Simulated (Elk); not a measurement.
An input for Elk 11.2.3 (patched build) (HfPd):

The input elk.in:

```
tasks
  0
  5

xctype
  100 0 428

rgkmax
  8.0

gmaxvr
  14.0

lmaxapw
  9

lmaxo
  8

nrmtscf
  1.5

nempty
  6

epspot
  1e-06

epsengy
  0.0001

maxscl
  60

stype
  3

swidth
  0.001837466

exxq0
  0

ngridq
  4 4 4

sppath
  './'

avec
  6.24664921673 0.00000000000 0.00000000000
  0.00000000000 6.24664921673 0.00000000000
  0.00000000000 0.00000000000 6.24664921673

atoms
  2
  'Hf.in'
  1
  0.0000000000 0.0000000000 0.0000000000   0.000 0.000 0.000
  'Pd.in'
  1
  0.5000000000 0.5000000000 0.5000000000   0.000 0.000 0.000

ngridk
  4 4 4
```

Contents of Hf.in:

```
 'Hf'                                       : spsymb
 'hafnium'                                  : spname
  -72.0000                                  : spzn
   325367.3659                              : spmass
  0.235702E-06    2.6800    52.7922    700    : rminsp, rmt, rmaxsp, nrmt
  21                                        : nstsp
   1   0   1   2.00000  T                   : nsp, lsp, ksp, occsp, spcore
   2   0   1   2.00000  T
   2   1   1   2.00000  T
   2   1   2   4.00000  T
   3   0   1   2.00000  T
   3   1   1   2.00000  T
   3   1   2   4.00000  T
   3   2   2   4.00000  T
   3   2   3   6.00000  T
   4   0   1   2.00000  T
   4   1   1   2.00000  T
   4   1   2   4.00000  T
   4   2   2   4.00000  T
   4   2   3   6.00000  T
   4   3   3   6.00000  F
   4   3   4   8.00000  F
   5   0   1   2.00000  F
   5   1   1   2.00000  F
   5   1   2   4.00000  F
   5   2   2   2.00000  F
   6   0   1   2.00000  F
   1                                        : apword
    0.1500   0  F                           : apwe0, apwdm, apwve
   0                                        : nlx
   7                                        : nlorb
   0   2                                    : lorbl, lorbord
    0.1500   0  F                           : lorbe0, lorbdm, lorbve
    0.1500   1  F
   1   2                                    : lorbl, lorbord
    0.1500   0  F                           : lorbe0, lorbdm, lorbve
    0.1500   1  F
   2   2                                    : lorbl, lorbord
    0.1500   0  F                           : lorbe0, lorbdm, lorbve
    0.1500   1  F
   3   2                                    : lorbl, lorbord
    0.1500   0  F                           : lorbe0, lorbdm, lorbve
    0.1500   1  F
   3   2                                    : lorbl, lorbord
    0.1500   0  F                           : lorbe0, lorbdm, lorbve
   -0.5852   0  T
   0   2                                    : lorbl, lorbord
    0.1500   0  F                           : lorbe0, lorbdm, lorbve
   -2.4529   0  T
   1   2                                    : lorbl, lorbord
    0.1500   0  F                           : lorbe0, lorbdm, lorbve
   -1.2221   0  T
```

File Pd.in:

```
 'Pd'                                       : spsymb
 'palladium'                                : spname
  -46.0000                                  : spzn
   193991.7927                              : spmass
  0.294884E-06    2.4900    40.2224    500    : rminsp, rmt, rmaxsp, nrmt
  14                                        : nstsp
   1   0   1   2.00000  T                   : nsp, lsp, ksp, occsp, spcore
   2   0   1   2.00000  T
   2   1   1   2.00000  T
   2   1   2   4.00000  T
   3   0   1   2.00000  T
   3   1   1   2.00000  T
   3   1   2   4.00000  T
   3   2   2   4.00000  T
   3   2   3   6.00000  T
   4   0   1   2.00000  F
   4   1   1   2.00000  F
   4   1   2   4.00000  F
   4   2   2   4.00000  F
   4   2   3   6.00000  F
   1                                        : apword
    0.1500   0  F                           : apwe0, apwdm, apwve
   0                                        : nlx
   6                                        : nlorb
   0   2                                    : lorbl, lorbord
    0.1500   0  F                           : lorbe0, lorbdm, lorbve
    0.1500   1  F
   1   2                                    : lorbl, lorbord
    0.1500   0  F                           : lorbe0, lorbdm, lorbve
    0.1500   1  F
   2   2                                    : lorbl, lorbord
    0.1500   0  F                           : lorbe0, lorbdm, lorbve
    0.1500   1  F
   0   2                                    : lorbl, lorbord
    0.1500   0  F                           : lorbe0, lorbdm, lorbve
   -3.1379   0  T
   1   2                                    : lorbl, lorbord
    0.1500   0  F                           : lorbe0, lorbdm, lorbve
   -1.8352   0  T
   2   2                                    : lorbl, lorbord
    0.1500   0  F                           : lorbe0, lorbdm, lorbve
   -0.1522   0  T
```

Potentials or basis: APW+lo.

Command:

```console
$ OMP_NUM_THREADS=4 elk
```

**Question.** Does this run start?

**Answer.** The run stopped without a result. It printed:

Output:

```text
┌─────────────────────────────────┐
│ Elk code version 11.2.3 started │
└─────────────────────────────────┘

Error(libxcifc): range-separated hybrids are not available : 428
```

Run time: the HSE06 single point behind this (2 atoms in its input) lasted 0.02 s of wall time on 4 threads of Arm Neoverse N1. The host was shared with other jobs.
